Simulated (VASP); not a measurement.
The system is HfOs.

```
CELL_PARAMETERS angstrom
3.23900 0.00000 0.00000
0.00000 3.23900 0.00000
0.00000 0.00000 3.23900
ATOMIC_POSITIONS crystal
Os 0.50000 0.50000 0.50000
Hf 0.00000 0.00000 0.00000
```

```yaml
Program: VASP 6.6.1
Task: single point
Functional: PBE
Potentials_or_basis: VASP PAW PBE potentials, release 64 (Os, Hf_pv)
Cutoff: 520 eV
k_mesh: 8 × 8 × 8
Occupations: fermi-dirac, width 0.05 eV
Spin: no spin polarisation
```

On this cell: pressure 3.4 GPa; largest force zero by symmetry; band gap on the k mesh none (metal or under the smearing width).

The same run follows on a disturbed copy (atoms moved at random, drawn with an rms of 0.05 Å):

```
Os Hf
1.0
     3.23900    0.00000    0.00000
     0.00000    3.23900    0.00000
     0.00000    0.00000    3.23900
Os Hf
1 1
Direct
  0.50224 0.49180 0.49271
  0.99492 0.99331 0.99091
```

**Question.** What does the disturbed cell give?

**Answer.** The energy (extrapolated to zero smearing) moves by +1.3 meV/atom; pressure 3.4 GPa; largest force 0.208 eV/Å; band gap on the k mesh none (metal or under the smearing width).

Forces in eV/Å, atoms in the order of the input:
```
Os  -0.198  0.041 -0.049
Hf   0.198 -0.041  0.049
```

Timing: of two timed runs behind this (PBE single point; inputs of 2 atoms), the shorter needed 7.3 s of wall time and the longer 44 s, on one MPI rank of Intel Xeon Platinum 8488C (Sapphire Rapids). Launch command: `mpirun -np 1 vasp_std > vasp.out`. The hosts were shared, so the times are rough.
